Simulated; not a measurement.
## CaMn2As2: computed properties

The calculation used an electronic-structure code, DFT r2SCAN, scalar-relativistic, plane waves, PAW.

Settings: cutoff 500 eV, Γ-centred mesh 12×12×6 on the computed 5-atom cell, Gaussian smearing of 0.10 eV; collinear spin from starting moments 0 4.74 4.74 0 0 μB.

The structure is relaxed at this level of theory with its symmetry kept. Whether it is the stable form of this composition wasn't checked.

```
Ca Mn As
1.0
     4.28262    0.00000    0.00000
    -2.14131    3.70886    0.00000
     0.00000    0.00000    7.06904
Ca Mn As
1 2 2
Direct
  0.00000 0.00000 0.00000
  0.33333 0.66667 0.63199
  0.66667 0.33333 0.36801
  0.66667 0.33333 0.74585
  0.33333 0.66667 0.25415
```

```json
{
  "Space group": "P-3m1 (No. 164)",
  "Volume per atom": "22.46 Å³",
  "Formation energy from the elements' standard states (uncorrected)": "-0.829 eV/atom",
  "Generalised Kohn–Sham band gap": "none (metal)",
  "Density of states at the Fermi level": "1.82 states/eV per cell",
  "Löwdin character within 0.5 eV of the Fermi level": "Mn 3d 66 %, As 4p 14 %, unprojected 18 %",
  "Bader charges (e)": "Ca (1 in the cell) 1.45, Mn (2 in the cell) 0.91, As (2 in the cell) -1.63",
  "Total moment": "9.82 μB per cell",
  "Site moments (μB; atoms counted from 1 over the whole cell)": "Ca (atom 1) 0.07, Mn (atom 2) 4.31, Mn (atom 3) 4.31"
}
```

The state reached may not be the lowest one. The run saw a state lower than the one given here. Only parallel moments were tried here.

Only this magnetic start was tried.

Cost: 1 run of about 12 core-minutes, on Intel Xeon Processor @ 2.50GHz (Skylake/Cascade Lake) (shared hosts).